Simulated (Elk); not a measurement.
# HfB2: levels along high-symmetry lines

```yaml
crystal:
  lattice:
    - [3.13268, 0.00000, 0.00000]
    - [-1.56634, 2.71298, 0.00000]
    - [0.00000, 0.00000, 3.47921]
  atoms:
    - { symbol: Hf, position: [0.00000, 0.00000, 0.00000] }
    - { symbol: B, position: [0.33333, 0.66667, 0.50000] }
    - { symbol: B, position: [0.66667, 0.33333, 0.50000] }
```

Atom numbers follow the list: Hf1, B2, B3.

The cell is the one relaxed in the Materials Project (mp-1994), not relaxed further here; entries there can be hypothetical.

Spin–orbit coupling is left out, though it moves levels of the heavy atoms by tenths of an eV or more.

Theory: Elk 11.2.3 with local patches, DFT, PBE, all-electron APW+lo, Dirac cores, scalar-relativistic bands.

The runs use a Γ-centred 11×11×8 k mesh, Fermi–Dirac smearing of 0.0816 eV, R·Kmax = 8 on the mean sphere radius, lmax = 10, no spin polarisation; no run of a second program bears this one out, and levels, gaps and moments can depend on Elk's basis and start.

Points in fractions of the reciprocal vectors of this cell: Γ (0, 0, 0), M (0.5, 0, 0), K (0.333, 0.333, 0), A (0, 0, 0.5), L (0.5, 0, 0.5), H (0.333, 0.333, 0.5). The path joins them by straight lines in the order Γ–M–K–Γ–A–L–H–A–L; legs that retrace an earlier one aren't tabulated. Energies are in eV from the Fermi level.

(1) Metal or insulator at this level of theory?

(2) Tabulate bands 14 to 19, counted from the lowest band of the run, along the path.

## Answers

(1) No gap opens: metallic or semimetallic.

(2) 
| k (1/Å) | point | band 14 | band 15 | band 16 | band 17 | band 18 | band 19 |
| --- | --- | --- | --- | --- | --- | --- | --- |
| 0.00 | Γ | -2.82 | -2.82 | -2.67 | 4.16 | 4.16 | 4.76 |
| 0.23 |  | -2.86 | -2.83 | -2.73 | 3.43 | 4.00 | 4.01 |
| 0.46 |  | -3.28 | -2.90 | -2.29 | 2.31 | 3.64 | 3.85 |
| 0.69 |  | -3.70 | -3.07 | -2.25 | 2.54 | 3.24 | 3.36 |
| 0.93 |  | -3.99 | -3.24 | -2.62 | 2.55 | 2.94 | 4.17 |
| 1.16 | M | -4.08 | -3.31 | -2.80 | 2.26 | 2.84 | 5.72 |
| 1.38 |  | -4.67 | -3.91 | -1.48 | 0.43 | 4.30 | 4.99 |
| 1.60 |  | -6.32 | -3.38 | -1.27 | 0.22 | 2.85 | 4.55 |
| 1.83 | K | -7.68 | -2.52 | -2.52 | 1.84 | 1.84 | 3.59 |
| 2.05 |  | -6.68 | -3.31 | -1.35 | 1.18 | 1.32 | 5.07 |
| 2.27 |  | -5.39 | -3.63 | -0.10 | 0.09 | 1.28 | 6.32 |
| 2.50 |  | -4.14 | -3.57 | -1.23 | 1.68 | 1.70 | 4.55 |
| 2.72 |  | -3.23 | -3.21 | -2.12 | 2.51 | 3.15 | 3.53 |
| 2.94 |  | -2.87 | -2.84 | -2.72 | 3.62 | 3.84 | 3.98 |
| 3.16 | Γ | -2.82 | -2.82 | -2.67 | 4.16 | 4.16 | 4.76 |
| 3.39 |  | -2.66 | -2.66 | -1.27 | 2.81 | 2.81 | 4.25 |
| 3.62 |  | -2.20 | -2.20 | 0.22 | 1.51 | 1.51 | 3.05 |
| 3.84 |  | -1.52 | -1.52 | 0.70 | 0.70 | 1.61 | 1.77 |
| 4.07 | A | -1.06 | -1.06 | 0.42 | 0.42 | 1.08 | 1.08 |
| 4.26 |  | -2.05 | -1.84 | 0.48 | 1.22 | 1.30 | 1.39 |
| 4.45 |  | -3.55 | -2.89 | -0.64 | 1.94 | 2.17 | 2.76 |
| 4.65 |  | -4.98 | -3.75 | -1.64 | 2.89 | 2.97 | 3.29 |
| 4.84 |  | -5.56 | -4.39 | -2.33 | 3.49 | 3.85 | 4.29 |
| 5.03 |  | -4.86 | -4.77 | -2.59 | 3.97 | 4.19 | 5.68 |
| 5.22 | L | -4.90 | -4.65 | -2.58 | 4.19 | 4.26 | 6.44 |
| 5.39 |  | -5.01 | -4.47 | -2.63 | 4.31 | 4.58 | 6.50 |
| 5.56 |  | -5.21 | -4.00 | -2.77 | 4.45 | 5.55 | 6.70 |
| 5.73 |  | -5.38 | -3.42 | -2.95 | 4.58 | 5.92 | 6.55 |
| 5.89 | H | -5.43 | -3.08 | -3.08 | 4.58 | 5.59 | 7.12 |
| 6.12 |  | -5.32 | -3.49 | -3.08 | 4.55 | 5.85 | 6.28 |
| 6.34 |  | -4.96 | -4.65 | -2.75 | 3.95 | 5.17 | 5.33 |
| 6.56 |  | -5.52 | -4.29 | -2.05 | 3.09 | 4.03 | 4.03 |
| 6.78 |  | -3.94 | -3.30 | -0.97 | 2.15 | 2.83 | 2.98 |
| 7.01 |  | -2.25 | -2.04 | 0.31 | 1.37 | 1.49 | 1.51 |
| 7.23 | A | -1.06 | -1.06 | 0.42 | 0.42 | 1.08 | 1.08 |

Time and hardware: the Elk run behind this (3 atoms in its input) needed 3 min on one thread (processor not recorded).
